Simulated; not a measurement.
**Equation of state of LaMg3**

```cif
data_structure
_symmetry_space_group_name_H-M 'Fm-3m'
_symmetry_Int_Tables_number 225
_cell_length_a 7.4930
_cell_length_b 7.4930
_cell_length_c 7.4930
_cell_angle_alpha 90.000
_cell_angle_beta 90.000
_cell_angle_gamma 90.000
_cell_volume 420.69
loop_
_atom_site_label
_atom_site_type_symbol
_atom_site_symmetry_multiplicity
_atom_site_Wyckoff_symbol
_atom_site_fract_x
_atom_site_fract_y
_atom_site_fract_z
_atom_site_occupancy
La1 La 4 a 0.00000 0.00000 0.00000 1
Mg1 Mg 4 b 0.50000 0.00000 0.00000 1
Mg2 Mg 8 c 0.25000 0.75000 0.75000 1
```

The runs use the primitive cell with vectors (0.000, 3.747, 3.747), (3.747, 0.000, 3.747), (3.747, 3.747, 0.000) Å, to which the k mesh refers.

The cell is COD entry 1522791, as deposited and not checked against the literature; nothing was relaxed. It is an old determination, and later ones may differ.

No spin–orbit coupling, which matters for the heavy atoms here.

All numbers are computed: DFT, LDA, all-electron LAPW, scalar-relativistic; DFT, LDA, PAW with the program's default frozen-core files, scalar-relativistic.

For LAPW: a Γ-centred 9×9×9 k mesh, Fermi–Dirac smearing of 0.03 eV, basis error target 0.5 meV/atom, no spin polarisation. PAW takes a cutoff of 420 eV at this cell (files made with PBE, cores remade for this functional). The runs share mesh, smearing and spin set-up. Plane-wave (PAW) pressures include the program's estimate of the Pulay term.

The cell above is scaled evenly, with fractional coordinates and shape held.

| V/V(cell) | V (Å³/atom) | P, LAPW (GPa) | P, PAW (GPa) |
| --- | --- | --- | --- |
| 0.9400 | 24.716 | -0.09 | -0.12 |
| 0.9800 | 25.768 | ? | ? |
| 1.0000 | 26.293 | -2.36 | -2.39 |
| 1.0100 | 26.556 | -2.68 | -2.71 |
| 1.0400 | 27.345 | -3.54 | -3.57 |

Problem. Fill in the row V/V(cell) = 0.9800.

Solution. P, LAPW (GPa) = -1.68, P, PAW (GPa) = -1.71.

Time and hardware: 10 timed runs behind this (inputs of 4 atoms) took 7 to 54 s of wall time each (median 27 s), on one thread of Arm Neoverse V1. Launch command: `dft run input.yaml --threads 1 --pin off --max-ram 4096MiB --backend cpu --events-out ev --progress --plain --runs-dir out`. The hosts were shared, and the program was a development build.
